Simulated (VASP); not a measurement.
## Mg2Ge under changes of volume

One of the cells (22.204 Å³/atom); the others are scaled copies at fixed shape and fractional positions:

```xyz
6
Lattice="0.0000 4.0537 4.0537 4.0537 0.0000 4.0537 4.0537 4.0537 0.0000" Properties=species:S:1:pos:R:3 pbc="T T T"
Ge    6.0806    6.0806    6.0806
Ge    4.0537    4.0537    4.0537
Mg    3.0403    3.0403    1.0134
Mg    3.0403    1.0134    3.0403
Mg    1.0134    3.0403    3.0403
Mg    1.0134    1.0134    1.0134
```

The cell comes from a database or a generator and needn't be the stable form of this composition.

```yaml
Program: VASP 6.6.1
Functional: PBE
Potentials_or_basis: VASP PAW PBE potentials, release 64 (Ge_d, Mg)
Cutoff: 520 eV
k_mesh: 6 × 6 × 6
Occupations: fermi-dirac, width 0.05 eV
Spin: no spin polarisation
```

```csv
volume (Å³/atom),energy over the lowest point (meV/atom),pressure (GPa)
20.463,9.43,2.8
20.898,3.36,1.7
21.333,0.00,0.8
22.204,0.41,-0.8
22.640,3.74,-1.6
23.075,?,?
```

Problem. What does the run at 23.075 Å³/atom give?

Solution. Energy over the lowest point 8.88 meV/atom; pressure -2.2 GPa.

Worked out: A Birch-Murnaghan fit of order 3 (a polynomial in V^(-2/3)) to the other rows has its minimum at 21.72 Å³/atom with B0 = V·E''(V) = 41 GPa and B' = 4.0. It gives 8.88 meV/atom at 23.075 Å³/atom, against the run's 8.88, and -dE/dV = -2.2 GPa, against -2.2.

Energies are extrapolated to zero smearing.

Cost: 6 timed runs behind this (PBE equation of state; inputs of 6 atoms) took 69 s to 2.7 min of wall time each (median 1.9 min), on one MPI rank of Intel Xeon Platinum 8259CL (Skylake/Cascade Lake). Launch command: `mpirun -np 1 vasp_std > vasp.out`. The hosts were shared, so the times are rough.
